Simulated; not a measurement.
# E(M) for Fe (Im-3m)

```yaml
crystal:
  lattice:
    - [-1.44300, 1.44300, 1.44300]
    - [1.44300, -1.44300, 1.44300]
    - [1.44300, 1.44300, -1.44300]
  atoms:
    - { symbol: Fe, position: [0.00000, 0.00000, 0.00000] }
```

The source of the geometry is a structure as deposited in COD (the entry's cell lengths or inner coordinates differ somewhat from later room-temperature determinations); atoms and cell stay fixed.

Functional, mesh and filling: r²SCAN, 14×14×14 k mesh, Fermi–Dirac smearing of 0.05 eV. PAW means the program on its default frozen-core files; LAPW is all-electron LAPW. Site moments are integrated in spheres about the atoms, whose radii differ between the methods. Start moments of the first PAW run (μB): Fe 3.

Each run fixes M = N↑ − N↓ with two Fermi levels; the holding field B = (E_F↑ − E_F↓)/2μB is the slope of the free energy against M over μB. Energies count from each method's free run. The held moment starts on the atoms that carry the free run's moments.

Does the cell keep a net moment when the moments are free, and how does its energy change with a held moment?

The free run ends with M = 2.69 μB per cell. 
| M (μB/cell) | ΔF PAW (meV/cell) | ΔF LAPW (meV/cell) | B, PAW (T) | largest site moment, PAW (μB) | pressure, PAW (GPa) |
| --- | --- | --- | --- | --- | --- |
| 0.00 | +1277.2 | +1290.6 | – | 0.00 | -34.3 |
| 0.67 | +966.5 | – | -10130 | 0.77 | -24.7 |
| 1.34 | +560.8 | – | -10457 | 1.47 | -24.1 |
| 1.88 | +252.0 | +245.0 | -8407 | 2.04 | -19.7 |
| 2.28 | +85.1 | +83.5 | -5021 | 2.45 | -13.3 |
| 2.96 | +73.5 | +72.6 | +9878 | 3.06 | 4.9 |
| 3.22 | +255.1 | – | +16593 | 3.25 | 13.7 |
| 3.63 | +807.0 | +803.9 | +31819 | 3.53 | 29.3 |

Against an unpolarised PAW run, spin polarisation gains 1277.2 meV per atom; the pressure goes from -34.3 to -3.1 GPa, the usual magnetovolume effect: the magnetic state wants the larger volume.

Separate runs put a uniform field on the spins (g = 2):

```
field (T)  M PAW (μB/cell)  M LAPW (μB/cell)
      300            2.706             2.706
      600            2.720             2.721
```

The rows needn't lie on one branch: at M = 0 the run is unmagnetised, so slopes across such rows needn't follow B.

The PAW files were made with PBE; the program remakes their cores once for the run's functional and then keeps them frozen. This cell lies far from its zero-pressure volume, so the numbers describe the cell as given rather than the relaxed compound. The runs typed with the search for lower states off end where their start leads. r²SCAN is known to give itinerant transition metals moments and polarisation energies that are too large. These are results for the start and cell typed. The real compound can order otherwise, in a larger cell, or not at all, since semilocal functionals at zero temperature often overstate magnetism.

Timing: 20 timed runs behind this took 2.6 to 33 s of wall time each (median 11 s), on one thread of Arm Neoverse V1. Launch command: `dft run input.yaml --threads 1 --pin off --max-ram 3072MiB --backend cpu --events-out ev --progress --plain --runs-dir out`. The hosts were shared, so the times are rough. The program was a development build.
